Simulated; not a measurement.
# TlF: energy along a strain

TlF, Fm-3m, a = 5.548 Å (as given, not relaxed at this level: -3.1 GPa). The structure is a Materials Project entry; whether it is the stable form wasn't checked. The program: LDA, PAW, 420 eV, Γ-centred 8×8×8 mesh on 2 atoms, Gaussian smearing 0.05 eV; no spin polarisation. Cell vectors (Å): 0.000 2.774 2.774; 2.774 0.000 2.774; 2.774 2.774 0.000. The cell is strained by x per cent times the pattern (0 0 0 1 0 0) in the order xx yy zz yz xz xy (engineering shears), with fractional coordinates held. y is the free energy over the start, V0 = 21.349 Å³/atom. Symmetry makes y even in x. Points with a strain past 8.5 % were computed too (4) and aren't used here.

| x (%) | y (meV/atom) |
| --- | --- |
| -7.50 | 2.07 |
| 0.00 | 0.00 |
| 1.87 | 0.14 |
| 3.75 | ? |
| 5.62 | 1.17 |

**Question.** Fit y = c2 x² + c4 x⁴ to the other rows, get the stiffness along the pattern, and predict the missing energy.

**Answer.** Least squares on the rows shown. y = 0.03752 x² − 1.305×10⁻⁵ x⁴. The clamped-ion stiffness p·C·p = 2 × 0.3752 eV × 160.2 / 21.349 Å³ = 5.6 GPa, which is C44 in these axes (second derivative at the start, which stands under stress). At x = 3.75 the fit asked for gives 0.53 meV/atom. The run gave 0.53 meV/atom, the same to the digits shown.

Spin–orbit coupling is left out, which can shift energies with elements as heavy as these.

Cost: 9 of the runs behind this (LDA single point; inputs of 2 atoms) took 0.85 to 2.1 s of wall time each (median 2 s), on one thread (processor not recorded). The program was a development build.
